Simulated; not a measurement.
Ideal shear of a crystal plane in BaTiO3

Computed with DFT r2SCAN, scalar-relativistic, plane waves, PAW. The runs took a 500 eV cutoff, a Γ-centred 6×6×2 mesh and Gaussian smearing (0.05 eV). No spin polarisation. Energies are free energies at this smearing, counted from the undisturbed cell; pressure is positive in compression.

The undisturbed cell (relaxed at this level; it needn't be the usual structure):

```
CELL_PARAMETERS angstrom
2.84005 -1.63971 -2.33143
0.00000 3.27941 -2.33143
8.52016 4.91912 6.99430
ATOMIC_POSITIONS crystal
Ba 0.99721 0.99721 0.91883
Ba 0.99721 0.99721 0.25216
Ba 0.99721 0.99721 0.58550
Ti 0.48375 0.48375 0.08998
Ti 0.48375 0.48375 0.42332
Ti 0.48375 0.48375 0.75665
O 0.51025 0.01984 0.08115
O 0.51025 0.01984 0.41448
O 0.51025 0.01984 0.74782
O 0.01984 0.51025 0.08115
O 0.01984 0.51025 0.41448
O 0.01984 0.51025 0.74782
O 0.51025 0.51025 0.24462
O 0.51025 0.51025 0.57795
O 0.51025 0.51025 0.91129
```

The cut lies on the cell's a–b face, a (1 0 1) plane (indices in the standard cell, whose axes needn't be the Cartesian ones shown) of area 16.19 Å², between layers 1.96 Å apart. Vector c is tilted by f times 1·a + 0·b (length 4.024 Å) with the atoms' Cartesian places fixed: one unrelaxed fault a cell. The traction is dγ/du, the slope of γ against the slip u in Å.

| f | γ (mJ/m²) | traction (GPa) |
| --- | --- | --- |
| 0.0000 | 0 | 0.0 |
| 0.1000 | 425 | 21.3 |
| 0.2000 | 1708 | 41.8 |
| 0.4000 | 5594 | 38.4 |
| 0.6000 | 5431 | -40.5 |
| 0.8000 | 1637 | -39.6 |

Read off the first barrier and the stress needed to climb it, and compare with Frenkel's sinusoid.

The traction changes sign between f = 0.400 and 0.600, so by linear interpolation the first maximum lies at f = 0.497, a slip of 2.00 Å, with γ ≈ 6309 mJ/m², which stands in for the unstable fault energy γ_us, and the steepest sampled slope before it is 41.8 GPa. A sinusoid γ = γ_us sin²(πu/λ) with its maximum there has λ = 4.00 Å and a largest slope πγ_us/λ = 49.5 GPa (1 mJ/m² per Å = 0.01 GPa). The stand-in is too high: the stress and forces give a traction of 6.5 GPa across the line at this point, so it is no saddle, and slip that bends off the line crosses lower.

Is there a metastable fault on this line?

Apart from points where γ returns to about zero, no local minimum shows among the samples, so at this sampling the line offers no fault for a dislocation to split on; a fault can still lie off the line.

The cut is rigid; relaxing the faces lowers these energies and usually the stresses.

Cost: 6 runs of about 5.5 core-minutes in all, on Intel Xeon 6975P-C (Granite Rapids) (shared hosts).